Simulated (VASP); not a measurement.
# NiO2 (P-3m1) in VASP: a series of runs

One crystal, NiO2, is run at these levels: PBE; tasks: single point.

Program: VASP 6.6.1. These are calculated values, not measurements. Logs are shortened: lines on timing, memory, paths and dates and some standing lists are left out, and cuts for length are marked.

### 1 Starting point

It takes space group P-3m1 (No. 164, trigonal). Conventional cell: a = 2.799 Å, b = 2.799 Å, c = 4.618 Å, α = 90.00°, β = 90.00°, γ = 120.00°. Around Ni (site symmetry -3m) lie 6 O at 1.88 Å. O (site symmetry 3m) has 3 Ni at 1.88 Å as nearest neighbours.

The cell comes from a database or a generator and needn't be the stable form of this composition.

### 2 Single point, PBE, collinear spin, ferromagnetic start

The input, INCAR:

```
SYSTEM = NiO2
PREC = Accurate ; ENCUT = 450
EDIFF = 1E-6 ; ISMEAR = -5
SIGMA = 0.05 ; LREAL = .FALSE.
LASPH = .TRUE. ; NELM = 100
ALGO = Normal ; ISIF = 2
LWAVE = .FALSE. ; LCHARG = .FALSE.
ISPIN = 2 ; MAGMOM = 1 0 0
LORBIT = 11 ; LMAXMIX = 4
GGA = PE ; ADDGRID = .FALSE.
```

The input, KPOINTS:

```
regular mesh
0
G
  8 8 4
  0 0 0
```

The input, POSCAR:

```
NiO2
1.0
    2.7987818650      0.0000000000      0.0000000000
   -1.3993909325      2.4238161948      0.0000000000
    0.0000000000      0.0000000000      4.6182730000
Ni O
1 2
Direct
    0.0014960000      0.0073980000      0.4971890000
    0.3507170000      0.6562750000      0.3013340000
    0.6757800000      0.3073670000      0.7133600000
```

Potentials or basis: VASP PAW PBE potentials, release 64 (Ni, O).

Run with:

```console
$ cat potpaw_PBE.64/Ni/POTCAR potpaw_PBE.64/O/POTCAR > POTCAR
$ mpirun -np 1 vasp_std > vasp.out
```

OUTCAR:

```text
SYSTEM = NiO2
   PREC = Accurate
   ENCUT = 450
   EDIFF = 1E-6
   ISMEAR = -5
   LREAL = .FALSE.
   LASPH = .TRUE.
   NELM = 100
   ISIF = 2
   ISPIN = 2
   LORBIT = 11
   GGA = PE

 Found    132 irreducible k-points:

 Following reciprocal coordinates:
            Coordinates               Weight
  0.000000  0.000000  0.000000      1.000000
  0.125000  0.000000  0.000000      2.000000
  0.000000  0.125000  0.000000      2.000000
 -0.125000  0.125000  0.000000      2.000000
  0.250000  0.000000  0.000000      2.000000
  0.000000  0.250000  0.000000      2.000000
   k-points           NKPTS =    132   k-points in BZ     NKDIM =    132   number of bands    NBANDS=     16
   number of dos      NEDOS =    301   number of ions     NIONS =      3
   total plane-waves  NPLWV =  12800
   dimension x,y,z NGX =    20 NGY =   20 NGZ =   32
   dimension x,y,z NGXF=    40 NGYF=   40 NGZF=   64
   ions per type =               1   2
   NGX,Y,Z   is equivalent  to a cutoff of  11.88, 11.88, 11.52 a.u.
   NGXF,Y,Z  is equivalent  to a cutoff of  23.76, 23.76, 23.04 a.u.
 SYSTEM =  NiO2
   PREC   = accura    normal or accurate (medium, high low for compatibility)
   ISTART =      0    job   : 0-new  1-cont  2-samecut
   ICHARG =      2    charge: 1-file 2-atom 10-const
   ISPIN  =      2    spin polarized calculation?
   LNONCOLLINEAR =      F non collinear calculations
   LSORBIT =      F    spin-orbit coupling
   LASPH  =      T    aspherical Exc in radial PAW
   ENCUT  =  450.0 eV  33.07 Ry    5.75 a.u.   4.84  4.84  7.99*2*pi/ulx,y,z
   NELM   =    100;   NELMIN=  2; NELMDL= -5     # of ELM steps
   EDIFF  = 0.1E-05   stopping-criterion for ELM
   LREAL  =      F    real-space projection
   EDIFFG = 0.1E-04   stopping-criterion for IOM
   NSW    =      0    number of steps for IOM
   IBRION =     -1    ionic relax: 0-MD 1-quasi-New 2-CG
   NFREE  =      0    steps in history (QN), initial steepest desc. (CG)
   ISIF   =      2    stress and relaxation
   ISYM   =      2    0-nonsym 1-usesym 2-fastsym
   POTIM  = 0.5000    time-step for ionic-motion
   TEBEG  =    0.0;   TEEND  =   0.0 temperature during run
   PSTRESS=    0.0 pullay stress
   NELECT =      22.0000    total number of electrons
   NUPDOWN=      -1.0000    fix difference up-down
   EMIN   =  10.00;   EMAX   =-10.00  energy-range for DOS
   EFERMI =   0.00;   METHOD = LEGACY
   ISMEAR =    -5;   SIGMA  =   0.05  broadening in eV -4-tet -1-fermi 0-gaus
   EFERMI_NEDOS =   21; number of points for ismear=-14 and -15
   IALGO  =     38    algorithm
   IMIX   =      4    mixing-type and parameters
     AMIX     =   0.40;   BMIX     =  1.00
     AMIX_MAG =   1.60;   BMIX_MAG =  1.00
  volume/ion in A,a.u.               =      10.44        70.47
  Fermi-wavevector in a.u.,A,eV,Ry     =   1.455123  2.749783 28.808732  2.117382
  Thomas-Fermi vector in A             =   2.572194
   LORBIT       =     11    0 simple, 1 ext, 2 COOP (PROOUT), +10 PAW based schemes
   GGA     = PE    functional components
   LHFCALC =     F    Hartree Fock is set to
   AEXX    =    0.0000 exact exchange contribution
   IVDW    =     0    specifies the selected vdW correction
   LEPSILON=     F    determine dielectric tensor
   LRPA    =     F    only Hartree local field effects (RPA)
 spin polarized calculation
 Fermi weights with tetrahedron method with Bloechl corrections
  energy-cutoff  :      450.00
  volume of cell :       31.33
 maximum number of plane-waves:       699
   NGX =  9   NGY =  9   NGZ = 15

 number of electron      21.9999998 magnetization      -0.0000079

 number of electron      21.9999998 magnetization       0.0000022

 Free energy of the ion-electron system (eV)
  ---------------------------------------------------
  ext. energy  EPLUGINS =         0.00000000
  ---------------------------------------------------
  free energy    TOTEN  =       -17.31437921 eV

  energy without entropy =      -17.31437921  energy(sigma->0) =      -17.31437921

 E-fermi :   2.7805     XC(G=0): -10.7888

 val. band max:        2.7331500835   @ k =   0.0000   0.1250   0.5000
 cond. band min:       3.6168307473   @ k =   0.0000  -0.2500   0.2500
 fundamental gap:      0.8836806638
 Fermi energy:         2.7804587726

 spin component 1

 k-point     1 :       0.0000    0.0000    0.0000
  band No.  band energies     occupation
      1     -16.8677      1.00000
      2     -14.4593      1.00000
      3      -3.0596      1.00000
      4      -2.7628      1.00000
      5      -2.7135      1.00000
      6       0.3195      1.00000
[... 8 lines left out ...]
     15      13.9491      0.00000
     16      17.6370      0.00000

 k-point     2 :       0.1250    0.0000    0.0000
  band No.  band energies     occupation
      1     -16.6683      1.00000
      2     -14.4686      1.00000
      3      -2.8446      1.00000
      4      -2.8175      1.00000
      5      -2.5737      1.00000
      6      -0.3230      1.00000
[... 8 lines left out ...]
     15      14.6983      0.00000
     16      17.6412      0.00000

 k-point     3 :       0.0000    0.1250    0.0000
  band No.  band energies     occupation
      1     -16.6691      1.00000
      2     -14.4671      1.00000
      3      -2.8748      1.00000
      4      -2.7749      1.00000
      5      -2.6130      1.00000
      6      -0.2481      1.00000
[... 8 lines left out ...]
     15      14.7044      0.00000
     16      17.6566      0.00000

 k-point     4 :      -0.1250    0.1250    0.0000
  band No.  band energies     occupation
      1     -16.6685      1.00000
      2     -14.4693      1.00000
      3      -2.8662      1.00000
      4      -2.7502      1.00000
      5      -2.6373      1.00000
      6      -0.2078      1.00000
[... 8 lines left out ...]
     15      14.6945      0.00000
     16      17.6423      0.00000

 k-point     5 :       0.2500    0.0000    0.0000
  band No.  band energies     occupation
      1     -16.1424      1.00000
      2     -14.5092      1.00000
      3      -2.9163      1.00000
      4      -2.3220      1.00000
      5      -2.2226      1.00000
      6      -1.3673      1.00000
[... 8 lines left out ...]
     15      16.2055      0.00000
     16      17.6142      0.00000

 k-point     6 :       0.0000    0.2500    0.0000
  band No.  band energies     occupation
      1     -16.1442      1.00000
      2     -14.5060      1.00000
      3      -2.9407      1.00000
      4      -2.3707      1.00000
      5      -2.2265      1.00000
      6      -1.3142      1.00000
[... 8 lines left out ...]
     15      16.2276      0.00000
     16      17.6652      0.00000

 [... further k-points ...]

 spin component 2

 k-point     1 :       0.0000    0.0000    0.0000
  band No.  band energies     occupation
      1     -16.8678      1.00000
      2     -14.4593      1.00000
      3      -3.0596      1.00000
      4      -2.7627      1.00000
      5      -2.7135      1.00000
      6       0.3197      1.00000
[... 8 lines left out ...]
     15      13.9491      0.00000
     16      17.6370      0.00000

 k-point     2 :       0.1250    0.0000    0.0000
  band No.  band energies     occupation
      1     -16.6684      1.00000
      2     -14.4686      1.00000
      3      -2.8446      1.00000
      4      -2.8175      1.00000
      5      -2.5737      1.00000
      6      -0.3229      1.00000
[... 8 lines left out ...]
     15      14.6982      0.00000
     16      17.6412      0.00000

 k-point     3 :       0.0000    0.1250    0.0000
  band No.  band energies     occupation
      1     -16.6691      1.00000
      2     -14.4671      1.00000
      3      -2.8748      1.00000
      4      -2.7749      1.00000
      5      -2.6130      1.00000
      6      -0.2480      1.00000
[... 8 lines left out ...]
     15      14.7043      0.00000
     16      17.6566      0.00000

 k-point     4 :      -0.1250    0.1250    0.0000
  band No.  band energies     occupation
      1     -16.6685      1.00000
      2     -14.4693      1.00000
      3      -2.8662      1.00000
      4      -2.7502      1.00000
      5      -2.6373      1.00000
      6      -0.2077      1.00000
[... 8 lines left out ...]
     15      14.6944      0.00000
     16      17.6423      0.00000

 k-point     5 :       0.2500    0.0000    0.0000
  band No.  band energies     occupation
      1     -16.1424      1.00000
      2     -14.5092      1.00000
      3      -2.9163      1.00000
      4      -2.3219      1.00000
      5      -2.2226      1.00000
      6      -1.3673      1.00000
[... 8 lines left out ...]
     15      16.2055      0.00000
     16      17.6142      0.00000

 k-point     6 :       0.0000    0.2500    0.0000
  band No.  band energies     occupation
      1     -16.1443      1.00000
      2     -14.5060      1.00000
      3      -2.9407      1.00000
      4      -2.3707      1.00000
      5      -2.2265      1.00000
      6      -1.3141      1.00000
[... 8 lines left out ...]
     15      16.2275      0.00000
     16      17.6652      0.00000

 [... further k-points ...]

------------------------ aborting loop because EDIFF is reached ----------------------------------------

  FORCE on cell =-STRESS in cart. coord.  units (eV):
  Direction    XX          YY          ZZ          XY          YZ          ZX
  --------------------------------------------------------------------------------------
  -------------------------------------------------------------------------------------
  Total        1.0618893      0.9094578      0.2480387      0.0452547      0.3886044     -0.0304337
  in kB       54.3052103     46.5098358     12.6847429      2.3143331     19.8732980     -1.5563861
  external PRESSURE =      37.8332630 kB  Pullay stress =       0.0000000 kB

 VOLUME and BASIS-vectors are now :
 -----------------------------------------------------------------------------
  energy-cutoff  :      450.00
  volume of cell :       31.33
      direct lattice vectors                 reciprocal lattice vectors
     2.798781865  0.000000000  0.000000000     0.357298299  0.206286269  0.000000000
    -1.399390933  2.423816195  0.000000000     0.000000000  0.412572538  0.000000000
     0.000000000  0.000000000  4.618273000     0.000000000  0.000000000  0.216531158

 POSITION                                       TOTAL-FORCE (eV/Angst)
 -----------------------------------------------------------------------------------
     -0.00617      0.01793      2.29615         1.702077     -1.398780      1.380129
      0.06320      1.59069      1.39164        -0.877078      0.524685     -0.883181
      1.46123      0.74500      3.29449        -0.824999      0.874095     -0.496948
 -----------------------------------------------------------------------------------
    total drift:                               -0.000066     -0.000427      0.000720

  FREE ENERGIE OF THE ION-ELECTRON SYSTEM (eV)
  ---------------------------------------------------
  free  energy   TOTEN  =       -17.3143792116 eV

  energy  without entropy=      -17.3143792116  energy(sigma->0) =      -17.31437921

 total charge

# of ion       s       p       d       tot
------------------------------------------
    1        0.511   0.806   8.217   9.533
    2        1.602   3.349   0.000   4.952
    3        1.606   3.308   0.000   4.915
--------------------------------------------------
tot          3.719   7.464   8.217  19.400

 magnetization (x)

# of ion       s       p       d       tot
------------------------------------------
    1       -0.000  -0.000   0.000   0.000
    2        0.000  -0.000   0.000  -0.000
    3        0.000   0.000   0.000   0.000
--------------------------------------------------
tot         -0.000  -0.000   0.000   0.000
```

Wall time 1.8 min (1 thread of Intel Xeon Platinum 8375C at 2.90GHz (Ice Lake), shared host); peak memory 0.21 GiB.

These settings aren't checked as converged: the numbers below hold their error.

Results:

| Item | Value |
| --- | --- |
| Free energy | -17.3144 eV |
| Largest force | 2.600 eV/Å |
| Band gap on the k mesh | 0.88 eV, indirect (least direct gap 1.09 eV) |
| Net moment | 0.00 μB per cell |
| Valence electrons inside the program's atomic spheres | Ni 9.53; O 4.95, 4.92 |

Caveat: the cutoff is under 1.25 times the usual one of these potentials, so pressure, stress and relaxed cells hold a basis-set (Pulay) error.

### 3 Single point, PBE, collinear spin, ferromagnetic start

INCAR: that of step 2 with these lines changed.

```diff
@@ -1,4 +1,4 @@
 SYSTEM = NiO2
-PREC = Accurate ; ENCUT = 450
-EDIFF = 1E-6 ; ISMEAR = -5
+PREC = Accurate ; ENCUT = 550
+EDIFF = 1E-6 ; ISMEAR = 0
 SIGMA = 0.05 ; LREAL = .FALSE.
```

The input, KPOINTS:

```
regular mesh
0
G
  7 7 4
  0 0 0
```

The input, POSCAR:

```
NiO2
1.0
    2.7987818650      0.0000000000      0.0000000000
   -1.3993909325      2.4238161948      0.0000000000
    0.0000000000      0.0000000000      4.6182730000
Ni O
1 2
Direct
    0.0000000000      0.0000000000      0.5000000000
    0.3333333333      0.6666666667      0.2939610000
    0.6666666667      0.3333333333      0.7060390000
```

Potentials or basis: VASP PAW PBE potentials, release 64 (Ni, O).

Run with:

```console
$ cat potpaw_PBE.64/Ni/POTCAR potpaw_PBE.64/O/POTCAR > POTCAR
$ mpirun -np 1 vasp_std > vasp.out
```

Wall time 44 s (1 thread of Intel Xeon Platinum 8375C at 2.90GHz (Ice Lake), shared host); peak memory 0.18 GiB.

The run converged, but some of its settings lie outside the range that counts as converged, so its numbers aren't taken as properties of the crystal.

What came out:

| Property | Result |
| --- | --- |
| Free energy | -17.4497 eV |
| Pressure | 3.7 GPa |
| Largest force | 0.031 eV/Å |
| Band gap on the k mesh | 0.94 eV, indirect (least direct gap 1.23 eV) |
| Net moment | 0.00 μB per cell |
| Valence electrons inside the program's atomic spheres | Ni 9.51; O 4.92 |

Caveat: an odd mesh through Γ misses points on the zone boundary, where band edges often lie.

### 4 Single point, PBE, collinear spin, ferromagnetic start

INCAR is that of step 3.

KPOINTS is that of step 3.

The input, POSCAR:

```
NiO2
1.0
    2.7987818650      0.0000000000      0.0000000000
   -1.3993909325      2.4238161948      0.0000000000
    0.0000000000      0.0000000000      4.6182730000
Ni O
1 2
Direct
    0.0014960000      0.0073980000      0.4971890000
    0.3507170000      0.6562750000      0.3013340000
    0.6757800000      0.3073670000      0.7133600000
```

Run with:

```console
$ cat potpaw_PBE.64/Ni/POTCAR potpaw_PBE.64/O/POTCAR > POTCAR
$ mpirun -np 1 vasp_std > vasp.out
```

Wall time 2 min (1 thread of Intel Xeon Platinum 8375C at 2.90GHz (Ice Lake), shared host); peak memory 0.23 GiB.

These settings aren't checked as converged: the numbers below hold their error.

Results:

```yaml
Free_energy: -17.3101 eV
Pressure: 5.3 GPa
Largest_force: 2.602 eV/Å
Band_gap_on_the_k_mesh: 0.86 eV, indirect (least direct gap 1.17 eV)
Net_moment: 0.00 μB per cell
Valence_electrons_inside_the_program's_atomic_spheres: Ni 9.53; O 4.94, 4.90
```

Caveat: an odd mesh through Γ misses points on the zone boundary, where band edges often lie.

### 5 The reference run

An earlier run on the cell as given: functional PBE; potentials or basis VASP PAW PBE potentials, release 64 (Ni, O); cutoff 520 eV; k mesh 11 × 11 × 6; occupations fermi-dirac, width 0.05 eV; collinear spin, ferromagnetic start; starting moments [1.0, 0.0, 0.0] μB.

* Pressure: 3.6 GPa
* Largest force: 0.031 eV/Å
* Band gap on the k mesh: 0.93 eV, indirect (least direct gap 1.19 eV)
* Net moment: 0.00 μB per cell
* Valence electrons inside the program's atomic spheres: Ni 9.51; O 4.92
